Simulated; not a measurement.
## CuO (Tenorite): relaxation of cell and atoms with PBEsol

The system is CuO (Tenorite).

```
Cu O
1.0
     2.34465   -1.71340    0.00000
     2.34465    1.71340    0.00000
    -0.86055    0.00000    5.05944
Cu O
2 2
Direct
  0.49680 0.00320 0.50000
  0.00320 0.49680 0.00000
  0.40560 0.57140 0.75370
  0.57140 0.40560 0.25370
```

```yaml
Program: an electronic-structure code
Task: relaxation of cell and atoms
Functional: PBEsol
Potentials_or_basis: built-in PAW
Cutoff: "420 eV (not typed: the program's choice for these potentials)"
k_mesh: 10 × 10 × 5
Occupations: fermi-dirac, width 0.05 eV
Spin: no spin polarisation
Target_pressure: 2 GPa
Target_pressure_GPa: 2
```

| Property | Result |
| --- | --- |
| Relaxed volume | 10.53 Å³/atom |
| Relaxed cell | a = 2.878 Å, b = 2.878 Å, c = 5.087 Å, α = 90.03°, β = 90.03°, γ = 89.62° |
| Space group after relaxing (to 0.05 Å) | P4_2/mmc (No. 131) |
| Energy change on relaxing (the enthalpy is what falls) | -48.1 meV/atom |
| Ionic steps | 23 |
| Pressure after relaxing | 2.0 GPa |
| Band gap on the k mesh | none (metal or under the smearing width) |

Step by step:
| step | energy change (eV) | largest force (eV/Å) | volume (Å³) |
| --- | --- | --- | --- |
| 1 | 0.0000 | 0.7569 | 40.65 |
| 2 | -0.0404 | 0.6032 | 40.37 |
| 3 | -0.1060 | 0.2294 | 40.52 |
| 4 | -0.1242 | 0.0049 | 40.90 |
| 5 | -0.1327 | 0.0373 | 41.32 |
| 6 | -0.1335 | 0.0033 | 41.26 |
| 7 | -0.1338 | 0.0000 | 41.30 |
| 8 | -0.1549 | 0.0017 | 41.30 |
| 9 | -0.1686 | 0.0074 | 41.64 |
| 10 | -0.1748 | 0.0242 | 42.06 |
| 11 | -0.1740 | 0.0011 | 41.90 |
| 12 | -0.1742 | 0.0001 | 41.92 |
| 13 | -0.1837 | 0.0012 | 41.92 |
| 14 | -0.1878 | 0.0017 | 42.04 |
| 15 | -0.1887 | 0.0015 | 42.10 |
| 16 | -0.1886 | 0.0004 | 42.09 |
| 17 | -0.1908 | 0.0010 | 42.09 |
| 18 | -0.1916 | 0.0005 | 42.11 |
| 19 | -0.1917 | 0.0004 | 42.12 |
| 20 | -0.1922 | 0.0002 | 42.12 |
| 21 | -0.1923 | 0.0007 | 42.11 |
| 22 | -0.1924 | 0.0000 | 42.12 |
| 23 | -0.1924 | 0.0001 | 42.12 |

Final structure:
```
Cu O
1.0
     2.03522   -2.02793    0.15982
     2.03522    2.02793    0.15982
    -0.40211    0.00000    5.07155
Cu O
2 2
Direct
  0.49425 0.99425 0.50185
  0.99425 0.49425 0.00185
  0.49404 0.49446 0.75185
  0.49446 0.49404 0.25185
```

Levels at points of the mesh, in eV from the Fermi level:
```tsv
k point	band 22	band 23	band 24	band 25	band 26	band 27	band 28	band 29
(0.00, 0.00, 0.00)	-2.50	-2.40	-2.03	0.71	0.73	1.48	6.00	7.44
(0.00, -0.50, 0.00)	-1.99	-1.63	-1.58	0.25	0.49	3.42	5.98	6.58
(-0.50, -0.50, 0.00)	-2.45	-1.62	-1.22	-1.21	1.21	1.81	7.08	9.94
```

Run time: 3.3 min on 2 threads of Arm Neoverse V2, with other jobs on the host, peak memory 0.42 GiB.

Caveat: the plane-wave basis is chosen anew once the cell has moved, so the energies of steps on either side of that aren't comparable; the pressure holds a Pulay correction of +0.7 GPa for the finite cutoff; the run has no spin polarisation; semilocal functionals often make such compounds metallic where correlation or magnetic order opens a gap, which also shifts bond lengths; the PAW data sets come from PBE, with cores solved anew for the run's functional, which leaves a small shift of forces and pressure. With open d or f shells a metallic result of PBEsol can be an artefact of self-interaction; +U or a hybrid may open a gap.
